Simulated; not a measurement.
ThSi2:

```
CELL_PARAMETERS angstrom
3.98500 0.00000 0.00000
-1.99250 3.45111 0.00000
0.00000 0.00000 4.22000
ATOMIC_POSITIONS crystal
Th 0.00000 0.00000 0.00000
Si 0.66667 0.33333 0.50000
Si 0.33333 0.66667 0.50000
```

```yaml
Program: an electronic-structure code
Task: relaxation of cell and atoms
Functional: PBEsol
Potentials_or_basis: all-electron LAPW, scalar-relativistic
Basis_error_allowed: 0.002 eV/atom
k_mesh: 8 × 8 × 6
Occupations: fermi-dirac, width 0.05 eV
Spin: no spin polarisation
```

At the start: volume 19.35 Å³/atom.

**Question.** Where does the relaxation end?

**Answer.** Over 6 steps the energy falls by 20.1 meV/atom and the volume is 19.90 Å³/atom (+2.8 %); space group P6/mmm (No. 191, to 0.05 Å).

The path:
| step | energy change (eV) | largest force (eV/Å) | volume (Å³) |
| --- | --- | --- | --- |
| 1 | 0.0000 | 0.0000 | 58.04 |
| 2 | -0.0518 | 0.0000 | 58.83 |
| 3 | -0.0571 | 0.0000 | 60.28 |
| 4 | -0.0601 | 0.0000 | 59.69 |
| 5 | -0.0601 | 0.0000 | 59.69 |
| 6 | -0.0602 | 0.0000 | 59.69 |

Final structure:
```yaml
crystal:
  lattice:
    - [4.09413, 0.00000, 0.00000]
    - [-2.04707, 3.54562, 0.00000]
    - [0.00000, 0.00000, 4.11187]
  atoms:
    - { symbol: Th, position: [0.00000, 0.00000, 0.00000] }
    - { symbol: Si, position: [0.66667, 0.33333, 0.50000] }
    - { symbol: Si, position: [0.33333, 0.66667, 0.50000] }
```

The PBEsol cell relaxation behind this (3 atoms in its input) took 21 s on 4 threads of AMD EPYC 7R43 (Zen 3), with a peak memory of 0.41 GiB. Launch command: `dft run input.yaml --threads 4 --pin off --max-ram 12288MiB --backend cpu --events-out ev --progress --plain --runs-dir out`. The host was shared, so the time is rough. The program was a development build.
